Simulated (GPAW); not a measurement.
# MgBr2 (P-3m1) in GPAW: further runs

Aim: see how the results for MgBr2 move with the level of theory and the settings. Levels: TB-mBJ, r2SCAN. Tasks: single point, band structure.

Everything below comes from runs of GPAW 26.7.0. Logs are shortened: lines on timing, memory, paths and dates and some standing lists are left out, and cuts for length are marked. The log counts tension as positive stress, the text compression.

## Step 1: The crystal as given

The structure is trigonal, space group P-3m1 (No. 164). The conventional cell has a = 3.810 Å, b = 3.810 Å, c = 6.260 Å, α = 90.00°, β = 90.00°, γ = 120.00°. Around Br (site symmetry 3m) lie 3 Mg at 2.70 Å. Around Mg (site symmetry -3m) lie 6 Br at 2.70 Å.

## Step 2: Single point, TB-mBJ

File run.py:

```python
from ase import Atoms
from ase.dft.bandgap import bandgap
from ase.io import write
from gpaw import GPAW, PW

atoms = Atoms(['Br', 'Br', 'Mg'],
              cell=[[3.81, 0.0, 0.0],
                    [-1.905, 3.2995567884, 0.0],
                    [0.0, 0.0, 6.26]],
              scaled_positions=[[0.6666666667, 0.3333333333, 0.75],
                                [0.3333333333, 0.6666666667, 0.25],
                                [0.0, 0.0, 0.0]],
              pbc=True)

calc = GPAW(mode=PW(800),
            xc='TB09',
            kpts={'size': (8, 8, 4), 'gamma': True},
            occupations={'name': 'fermi-dirac', 'width': 0.05},
            nbands=22,
            convergence={'density': 1e-05, 'energy': 1e-05},
            eigensolver='cg',
            maxiter=150,
            txt='gpaw.txt')
atoms.calc = calc
energy = atoms.get_potential_energy()
calc.write('gs.gpw')
write('result.traj', atoms)
print('Fermi level:', round(calc.get_fermi_level(), 4), 'eV')
print(f'Gap: {bandgap(calc)[0]:.4f} eV, direct: {bandgap(calc, direct=True)[0]:.4f} eV')
```

Potentials or basis: GPAW PAW data sets for LDA (gpaw-data 1.2.1), pw.

The run is started by

```bash
$ OMP_NUM_THREADS=1 python run.py
```

gpaw.txt:

```text
___ ___ ___ _ _ _
 |   |   |_  | | | |
 | | | | | . | | | |
 |__ |  _|___|_____|  26.7.0
 |___|_|

Input parameters:
  convergence: {density: 1e-05,
                energy: 1e-05}
  eigensolver: cg
  kpts: {gamma: True,
         size: (8, 8, 4)}
  maxiter: 150
  mode: {ecut: 800.0,
         name: pw}
  nbands: 22
  occupations: {name: fermi-dirac,
                width: 0.05}
  xc: TB09

System changes: positions, numbers, cell, pbc, initial_charges, initial_magmoms

Initialize ...

species:
  Br:
    name:    Bromine
    Z:       35.0
    valence: 7
    core:    28
    charge:  0.0  # [|e|]
    compensation charges:
      type: gauss
      rc: 0.35  # [Å]
      lmax: 2
    cutoffs:
      filter: 1.98  # [Å]
      core: 2.38  # [Å]
    projectors
    | kind |    occ | energy [eV] | rcut [Å] |
    |------|--------|-------------|----------|
    |   4s |  2.000 |     -20.306 |    1.111 |
    |   4p |  5.000 |      -8.003 |    1.111 |
    |    s |        |       6.906 |    1.111 |
    |    p |        |      19.208 |    1.111 |
    |    d |        |       0.000 |    1.111 |

    Using partial waves for Br as LCAO basis

  Mg:
    name:    Magnesium
    Z:       12.0
    valence: 10
    core:    2
    charge:  0.0  # [|e|]
    compensation charges:
      type: gauss
      rc: 0.33  # [Å]
      lmax: 2
    cutoffs:
      filter: 1.86  # [Å]
      core: 0.54  # [Å]
    projectors
    | kind |    occ | energy [eV] | rcut [Å] |
    |------|--------|-------------|----------|
    |   2s |  2.000 |     -79.291 |    1.090 |
    |   3s |  2.000 |      -4.782 |    1.090 |
    |   2p |  6.000 |     -46.725 |    1.085 |
    |   3p |  0.000 |      -1.374 |    1.085 |
    |    d |        |       0.000 |    1.037 |

    Using partial waves for Mg as LCAO basis

Reference energy: -147052.318793  # eV

Spin-paired calculation

Convergence criteria:
 Maximum [total energy] change in last 3 cyles: 1e-05 eV / valence electron
 Maximum integral of absolute [dens]ity change: 1e-05 electrons / valence electron
 Maximum integral of absolute [eigenst]ate change: 4e-08 eV^2 / valence electron
 Maximum number of scf [iter]ations: 150
 (Square brackets indicate name in SCF output, whereas a 'c' in
 the SCF output indicates the quantity has converged.)

Symmetries present (total): 12

  ( 1  1  0)  ( 1  1  0)  ( 1  0  0)  ( 1  0  0)  ( 0  1  0)  ( 0  1  0)
  ( 0 -1  0)  (-1  0  0)  ( 0  1  0)  (-1 -1  0)  ( 1  0  0)  (-1 -1  0)
  ( 0  0  1)  ( 0  0 -1)  ( 0  0  1)  ( 0  0 -1)  ( 0  0 -1)  ( 0  0  1)

  ( 0 -1  0)  ( 0 -1  0)  (-1  0  0)  (-1  0  0)  (-1 -1  0)  (-1 -1  0)
  ( 1  1  0)  (-1  0  0)  ( 1  1  0)  ( 0 -1  0)  ( 1  0  0)  ( 0  1  0)
  ( 0  0 -1)  ( 0  0  1)  ( 0  0  1)  ( 0  0 -1)  ( 0  0  1)  ( 0  0 -1)

256 k-points: 8 x 8 x 4 Monkhorst-Pack grid + [1/16,1/16,1/8]
35 k-points in the irreducible part of the Brillouin zone
       k-points in crystal coordinates                weights
   0:     0.00000000    0.00000000    0.00000000          1/256
   1:     0.00000000    0.00000000    0.25000000          2/256
   2:     0.00000000    0.00000000    0.50000000          1/256
   3:     0.12500000    0.00000000   -0.25000000          6/256
   4:     0.12500000    0.00000000    0.00000000          6/256
   5:     0.12500000    0.00000000    0.25000000          6/256
   6:     0.12500000    0.00000000    0.50000000          6/256
   7:     0.25000000   -0.12500000    0.00000000          6/256
   8:     0.25000000   -0.12500000    0.25000000         12/256
   9:     0.25000000   -0.12500000    0.50000000          6/256
          ...
  34:     0.50000000    0.50000000    0.50000000          3/256

Wave functions: Plane wave expansion
  Cutoff energy: 800.000 eV
  Number of coefficients (min, max): 4007, 4096
  Pulay-stress correction: 0.000000 eV/Ang^3 (de/decut=0.000000)
  Using FFTW library
  ScaLapack parameters: grid=1x1, blocksize=None
  Wavefunction extrapolation:
    Improved wavefunction reuse through dual PAW basis

Occupation numbers: Fermi-Dirac:
  width: 0.0500  # eV

Eigensolver
   CG(niter=4, rtol=3.0e-01)

Densities:
  Coarse grid: 25*25*42 grid
  Fine grid: 50*50*84 grid
  Total Charge: 0.000000

Density mixing:
  Method: separate
  Backend: msr1
  Linear mixing parameter: 0.05
  old densities: 10
  Width of damping distribution: 1.1
  Damping of long wavelength oscillations: 20

Hamiltonian:
  XC and Coulomb potentials evaluated on a 50*50*84 grid
  Using the TB09 Exchange-Correlation functional
  External potential:
    NoExternalPotential

XC parameters: TB09 with 2 nearest neighbor stencil

Number of atoms: 3
Number of atomic orbitals: 16
Number of bands in calculation: 22
Number of valence electrons: 24
Bands to converge: occupied

... initialized

Initializing position-dependent things.

Density initialized from atomic densities
Creating initial wave functions:
  16 bands from LCAO basis set
  6 bands from random numbers

             Br

         Br

       Mg

Atomic positions and initial magnetic moments

Positions:
   0 Br     1.905000    1.099852    4.695000    ( 0.0000,  0.0000,  0.0000)
   1 Br    -0.000000    2.199705    1.565000    ( 0.0000,  0.0000,  0.0000)
   2 Mg     0.000000    0.000000    0.000000    ( 0.0000,  0.0000,  0.0000)

Unit cell:
           periodic     x           y           z      points  spacing
  1. axis:    yes    3.810000    0.000000    0.000000    25     0.1320
  2. axis:    yes   -1.905000    3.299557    0.000000    25     0.1320
  3. axis:    yes    0.000000    0.000000    6.260000    42     0.1490

  Lengths:   3.810000   3.810000   6.260000
  Angles:   90.000000  90.000000 120.000000

Effective grid spacing dv^(1/3) = 0.1442

iter:   1  5248.186333
iter:   2  5245.316949   +1.32  -1.39
iter:   3  5247.981039   +0.34  -1.31
iter:   4  5248.457743   -0.37  -1.23
iter:   5  5250.442236   -1.17  -1.29
iter:   6  5251.427842   -1.44  -1.51
iter:   7  5252.252973   -1.63  -1.78
iter:   8  5251.983726   -2.03  -2.15
iter:   9  5252.110896   -3.03  -2.00
iter:  10  5252.156061   -3.21  -2.09
iter:  11  5252.447463   -3.46  -2.06
iter:  12  5252.578876   -3.56  -2.17
iter:  13  5253.704675   -2.38  -2.17
iter:  14  5254.050449   -2.65  -2.86
iter:  15  5254.182689   -3.37  -2.86
iter:  16  5254.260395   -3.65  -3.32
iter:  17  5254.232848   -4.64  -3.63
iter:  18  5254.248193   -5.49  -3.60
iter:  19  5254.253202   -5.85  -3.89
iter:  20  5254.266927   -6.29  -3.91
iter:  21  5254.268331   -6.01  -4.33
iter:  22  5254.270578   -7.22  -4.43
iter:  23  5254.274564   -6.78  -4.61
iter:  24  5254.274661   -7.12  -4.99
iter:  25  5254.276928   -7.57c -4.91
iter:  26  5254.276212   -7.42c -5.08c
iter:  27  5254.276797   -7.89c -5.27c
iter:  28  5254.276761   -8.20c -5.57c
iter:  29  5254.276767c  -8.67c -6.51c

Converged after 29 iterations.

Dipole moment: (-0.000000, 0.000000, -0.000000) |e|*Ang

Energy contributions relative to reference atoms: (reference = -147052.318793)

Kinetic:         -7.331488
Potential:      +13.391535
External:        +0.000000
XC:            +5250.169071
Entropy (-ST):   -0.000000
Local:           -1.952351
SIC:             +0.000000
--------------------------
Free energy:   +5254.276767
Extrapolated:  +5254.276767

Showing only first 2 kpts
 Kpt  Band  Eigenvalues  Occupancy
  0    10      1.29048    2.00000
  0    11      1.36051    2.00000
  0    12      7.39222    0.00000
  0    13      8.74045    0.00000

  1    10      1.24815    2.00000
  1    11      1.24816    2.00000
  1    12      7.89423    0.00000
  1    13      8.80143    0.00000

Fermi level: 3.73048

Gap: 6.032 eV
Transition (v -> c):
  (s=0, k=0, n=11, [0.00, 0.00, 0.00]) -> (s=0, k=0, n=12, [0.00, 0.00, 0.00])
No difference between direct/indirect transitions
Writing to gs.gpw (mode='')
```

It took 2.3 min on 1 thread of Arm Neoverse V2, shared host; peak memory 0.32 GiB.

What came out:

- Band gap on the k mesh: 6.03 eV, direct

Caveat: a model potential gives levels but no total energy; the PAW data sets were made with another functional, which shifts forces and pressure a little; the cell's inner coordinates are idealised or old, which leaves forces on the atoms.

## Step 3: Band structure, r2SCAN

File run.py:

```python
from ase import Atoms
from ase.dft.bandgap import bandgap
from ase.io import write
from ase.units import GPa
from gpaw import GPAW, PW

atoms = Atoms(['Br', 'Br', 'Mg'],
              cell=[[3.81, 0.0, 0.0],
                    [-1.905, 3.2995567884, 0.0],
                    [0.0, 0.0, 6.26]],
              scaled_positions=[[0.6666666667, 0.3333333333, 0.75],
                                [0.3333333333, 0.6666666667, 0.25],
                                [0.0, 0.0, 0.0]],
              pbc=True)

calc = GPAW(mode=PW(800),
            xc='MGGA_X_R2SCAN+MGGA_C_R2SCAN',
            kpts={'size': (7, 7, 4), 'gamma': True},
            occupations={'name': 'fermi-dirac', 'width': 0.05},
            nbands=22,
            convergence={'density': 1e-05, 'energy': 1e-05},
            maxiter=150,
            txt='gpaw.txt')
atoms.calc = calc
energy = atoms.get_potential_energy()
forces = atoms.get_forces()
stress = atoms.get_stress()
calc.write('gs.gpw')
write('result.traj', atoms)
print(f'Energy: {energy:.6f} eV')
print('Forces (eV/A):')
print(forces.round(4))
print('Stress (GPa):', (stress / GPa).round(3))
print('Fermi level:', round(calc.get_fermi_level(), 4), 'eV')
print(f'Gap: {bandgap(calc)[0]:.4f} eV, direct: {bandgap(calc, direct=True)[0]:.4f} eV')

path = atoms.cell.bandpath('GMKGALHA,LM,KH', npoints=60, eps=1e-4)
bs_calc = calc.fixed_density(kpts=path, symmetry='off', nbands=37,
                             convergence={'bands': 'CBM+6.0', 'eigenstates': 1e-6}, txt='bands.txt')
bs = bs_calc.band_structure()
bs.write('bs.json')
print(f'Gap on the path: {bandgap(bs_calc)[0]:.4f} eV')
```

Potentials or basis: GPAW PAW data sets (gpaw-data 1.2.1), pw.

The run is started by

```bash
$ OMP_NUM_THREADS=1 python run.py
```

gpaw.txt:

```text
__  _  _
 | _ |_)|_||  |
 |__||  | ||/\| - 26.7.0

Input parameters:
  mode=PW(ecut=800.0),
  convergence={'density': 1e-05, 'energy': 1e-05},
  kpts=MonkhorstPack(size=(7, 7, 4), gamma=True),
  maxiter=150,
  nbands=22,
  occupations=Occupations(name='fermi-dirac', width=0.05),
  xc=XC(name='MGGA_X_R2SCAN+MGGA_C_R2SCAN')

Diagonalizing LCAO Hamiltonian
Converting LCAO to pw mode

             Br

         Br

       Mg

Atoms  # Å, Bohr magnetons
|   | symbol |         x |        y |        z |    initial magnetic moments |
|---|--------|-----------|----------|----------|-----------------------------|
| 0 |     Br |  1.905000 | 1.099852 | 4.695000 | ( 0.0000,  0.0000,  0.0000) |
| 1 |     Br | -0.000000 | 2.199705 | 1.565000 | ( 0.0000,  0.0000,  0.0000) |
| 2 |     Mg |  0.000000 | 0.000000 | 0.000000 | ( 0.0000,  0.0000,  0.0000) |

Unit cell  # Å
| periodic |         x |        y |        z |  lengths |     angles |
|----------|-----------|----------|----------|----------|------------|
|      yes |  3.810000 | 0.000000 | 0.000000 | 3.810000 |  90.000000 |
|      yes | -1.905000 | 3.299557 | 0.000000 | 3.810000 |  90.000000 |
|      yes |  0.000000 | 0.000000 | 6.260000 | 6.260000 | 120.000000 |

Number of symmetries: 12
Symmetry operations  # r_c * U_cc + t_c -> r_c
|    | kind |            matrix            |
|----|------|------------------------------|
|  0 |  σ   |  1, 1, 0,  0,-1, 0,  0, 0, 1 |
|  1 |  S6  |  1, 1, 0, -1, 0, 0,  0, 0,-1 |
|  2 |  E   |  1, 0, 0,  0, 1, 0,  0, 0, 1 |
|  3 |  C2  |  1, 0, 0, -1,-1, 0,  0, 0,-1 |
|  4 |  C2  |  0, 1, 0,  1, 0, 0,  0, 0,-1 |
|  5 |  C3  |  0, 1, 0, -1,-1, 0,  0, 0, 1 |
|  6 |  S6  |  0,-1, 0,  1, 1, 0,  0, 0,-1 |
|  7 |  σ   |  0,-1, 0, -1, 0, 0,  0, 0, 1 |
|  8 |  σ   | -1, 0, 0,  1, 1, 0,  0, 0, 1 |
|  9 |  i   | -1, 0, 0,  0,-1, 0,  0, 0,-1 |
| 10 |  C3  | -1,-1, 0,  1, 0, 0,  0, 0, 1 |
| 11 |  C2  | -1,-1, 0,  0, 1, 0,  0, 0,-1 |

BZ-sampling:
  Number of BZ points: 196
  Number of IBZ points: 28

  Monkhorst-Pack size: [7, 7, 4]
  Monkhorst-Pack shift: [0.0, 0.0, 0.125]

K-points  # in reciprocal-cell coordinates
|     |                                coordinates |     weight |
|-----|--------------------------------------------|------------|
|   0 | (  0.00000000,   0.00000000,   0.00000000) | 0.00510204 |
|   1 | (  0.00000000,   0.00000000,   0.25000000) | 0.01020408 |
|   2 | (  0.00000000,   0.00000000,   0.50000000) | 0.00510204 |
|   3 | (  0.14285714,   0.00000000,  -0.25000000) | 0.03061224 |
|   4 | (  0.14285714,   0.00000000,   0.00000000) | 0.03061224 |
|   5 | (  0.14285714,   0.00000000,   0.25000000) | 0.03061224 |
|   6 | (  0.14285714,   0.00000000,   0.50000000) | 0.03061224 |
|   7 | (  0.28571429,  -0.14285714,   0.00000000) | 0.03061224 |
|   8 | (  0.28571429,  -0.14285714,   0.25000000) | 0.06122449 |
|   9 | (  0.28571429,  -0.14285714,   0.50000000) | 0.03061224 |
| ... |                                            |            |
|  27 | (  0.42857143,   0.42857143,   0.50000000) | 0.03061224 |

Plane wave coefficients: 4096
Cutoff: 800.0 eV

Spin-components: 1 (collinear spins)
Bands:           22
Projectors:      15
Spin-degeneracy: 2
Datatype:        complex128

Parallelization:
  kpt:    1
  domain: 1
  band:   1

Density:
  Valence electrons: 24.0
  Components: 1
  Grid points: [25 25 42]
  Charge: 0.0  # |e|

Potential:
  Grid points: [25 25 42]

species:
  Br:
    name:    Bromine
    Z:       35.0
    valence: 7
    core:    28
    charge:  0.0  # [|e|]
    compensation charges:
      type: gauss
      rc: 0.35  # [Å]
      lmax: 2
    cutoffs:
      filter: 1.98  # [Å]
      core: 2.38  # [Å]
    projectors
    | kind |    occ | energy [eV] | rcut [Å] |
    |------|--------|-------------|----------|
    |   4s |  2.000 |     -20.121 |    1.111 |
    |   4p |  5.000 |      -7.861 |    1.111 |
    |    s |        |       7.091 |    1.111 |
    |    p |        |      19.351 |    1.111 |
    |    d |        |       0.000 |    1.111 |

    Using partial waves for Br as LCAO basis

  Mg:
    name:    Magnesium
    Z:       12.0
    valence: 10
    core:    2
    charge:  0.0  # [|e|]
    compensation charges:
      type: gauss
      rc: 0.33  # [Å]
      lmax: 2
    cutoffs:
      filter: 1.86  # [Å]
      core: 0.54  # [Å]
    projectors
    | kind |    occ | energy [eV] | rcut [Å] |
    |------|--------|-------------|----------|
    |   2s |  2.000 |     -79.840 |    1.090 |
    |   3s |  2.000 |      -4.705 |    1.090 |
    |   2p |  6.000 |     -46.613 |    1.085 |
    |   3p |  0.000 |      -1.330 |    1.085 |
    |    d |        |       0.000 |    1.037 |

    Using partial waves for Mg as LCAO basis

Reference energy: -147254.140347  # eV

eigensolver:
  PPCG
  Converge bands: occupied
  niter=2

density mixing:
  MSR1-Mixer
  Pratt-step length: 0.05
  Maximum mixing coefficient: 0.75
  Old densities: 10
  SVD Regularization: 0.005
  Good broyden scale: 1.0
  Trust region scale: 1.0
  Backstep threshold: 4.0
  History deletion threshold: 6.0
  Fourier metric: weight=20.0, sigma=0.015

occupation numbers:
  Fermi-Dirac:
    width: 0.0500  # eV

poisson solver:
  ecut: 6400.0  # eV

xc functional:
  name: MGGA_X_R2SCAN+MGGA_C_R2SCAN with 2 nearest neighbor stencil

convergence criteria:
[... 6 lines left out ...]
|iter     | |      energy | eigst |  dens |
|---------|-|-------------|-------|-------|
|iter:   1| |  -36.750187 | -0.31 |       |
|iter:   2| |  -32.158387 | -1.65 | -1.34 |
|iter:   3| |-42992.262241 | +3.62 | -1.27 |
|iter:   4| |    4.374477 | +2.04 | +1.11 |
|iter:   5| |  -32.203925 | +1.03 | -0.54 |
|iter:   6| |  -32.110314 | -1.08 | -1.49 |
|iter:   7| |  -32.071638 | -2.87 | -1.76 |
|iter:   8| |  -32.070483 | -3.02 | -2.01 |
|iter:   9| |  -32.069848 | -4.15 | -2.27 |
|iter:  10| |  -32.068406 | -4.60 | -2.41 |
|iter:  11| |  -32.068067 | -5.56 | -2.58 |
|iter:  12| |  -32.067664 | -5.48 | -2.67 |
|iter:  13| |  -32.067415 | -4.81 | -2.88 |
|iter:  14| |  -32.067421 | -6.22 | -3.80 |
|iter:  15| |  -32.067421c| -7.89c| -4.61 |
|iter:  16| |  -32.067421c| -8.08c| -5.02c|

Converged in 16 steps
Energy contributions relative to reference atoms: (reference = -147254.140347)

Energy contributions:
  Kinetic:          16.367559
  Coulomb:         -14.082477
  Zero:             -0.372978
  External:          0.000000
  Xc:              -33.979524
  Entropy:           0.000000
  Spinorbit:         0.000000
  ----------------------------
  Free energy:     -32.067421
  Extrapolated:    -32.067421

dipole moment: (-2.716976, -4.705941, -8.928227)  # |e|*Ang

Fermi level: 4.091
Eigenvalues  # (at kpt = [0.000, 0.000, 0.000])
| band index |      eig [eV] | occ [0-2] |
|------------|---------------|-----------|
|          0 |       -76.443 |     2.000 |
|        ... |               |           |
|          4 |       -13.316 |     2.000 |
|          5 |       -12.648 |     2.000 |
|          6 |        -2.548 |     2.000 |
|          7 |         0.506 |     2.000 |
|          8 |         0.506 |     2.000 |
|          9 |         0.907 |     2.000 |
[... 8 lines left out ...]
|         18 |        12.066 |     0.000 |
|         19 |        13.440 |     0.000 |
|        ... |               |           |
|         21 |        13.554 |     0.000 |

Gap: 5.124 eV
Transition (v -> c):
  (s=0, k=0, n=11, [0.00, 0.00, 0.00]) -> (s=0, k=0, n=12, [0.00, 0.00, 0.00])
No difference between direct/indirect transitions

Forces  # eV/Ang
|        x |       y |        z |
|----------|---------|----------|
|  0.00000 | 0.00000 |  0.42943 |  # Br   0
| -0.00000 | 0.00000 | -0.42943 |  # Br   1
|  0.00000 | 0.00000 |  0.00000 |  # Mg   2

Stress tensor  # eV/Ang^3
|         x |         y |        z |
|-----------|-----------|----------|
| -0.001665 | -0.000000 | 0.000000 |
|  0.000000 | -0.001665 | 0.000000 |
|  0.000000 |  0.000000 | 0.007434 |

# Writing to gs.gpw (mode='')
```

Wall time 5.4 min (1 thread of Arm Neoverse V2, shared host); peak memory 0.52 GiB.

What came out:

```
Free energy             : -32.0674 eV
Pressure                : -0.2 GPa
Largest force           : 0.429 eV/Å
Band gap on the k mesh  : 5.12 eV, direct
Band gap along the path : 5.12 eV, direct
```

Forces in eV/Å, atoms in the order of the input:
```
Br   0.000  0.000  0.429
Br   0.000  0.000 -0.429
Mg   0.000  0.000  0.000
```

Levels at the corners of the path, in eV from the valence-band top:
```tsv
point	band 8	band 9	band 10	band 11	band 12	band 13	band 14	band 15	band 16	band 17
Γ	-0.46	-0.46	-0.06	-0.06	0.00	5.12	6.78	9.82	9.82	10.34
M	-2.71	-1.85	-1.27	-0.90	-0.46	6.19	7.37	7.50	9.72	10.36
K	-2.26	-2.26	-1.76	-1.25	-1.25	6.35	9.21	9.21	9.86	10.99
Γ	-0.46	-0.46	-0.06	-0.06	0.00	5.12	6.78	9.82	9.82	10.34
A	-1.49	-0.35	-0.35	-0.18	-0.18	6.45	6.78	9.60	9.60	10.22
L	-3.18	-1.06	-1.04	-0.81	-0.73	5.98	7.00	7.97	8.75	10.59
H	-2.72	-2.72	-2.14	-0.55	-0.55	7.32	7.90	7.90	10.06	10.79
A	-1.49	-0.35	-0.35	-0.18	-0.18	6.45	6.78	9.60	9.60	10.22
L	-3.18	-1.06	-1.04	-0.81	-0.73	5.98	7.00	7.97	8.75	10.59
M	-2.71	-1.85	-1.27	-0.90	-0.46	6.19	7.37	7.50	9.72	10.36
K	-2.26	-2.26	-1.76	-1.25	-1.25	6.35	9.21	9.21	9.86	10.99
H	-2.72	-2.72	-2.14	-0.55	-0.55	7.32	7.90	7.90	10.06	10.79
```

Caveat: the PAW data sets were made with another functional, which shifts forces and pressure a little; the cell's inner coordinates are idealised or old, which leaves forces on the atoms. r2SCAN opens gaps a little over a GGA but as a rule still falls short of measured ones.
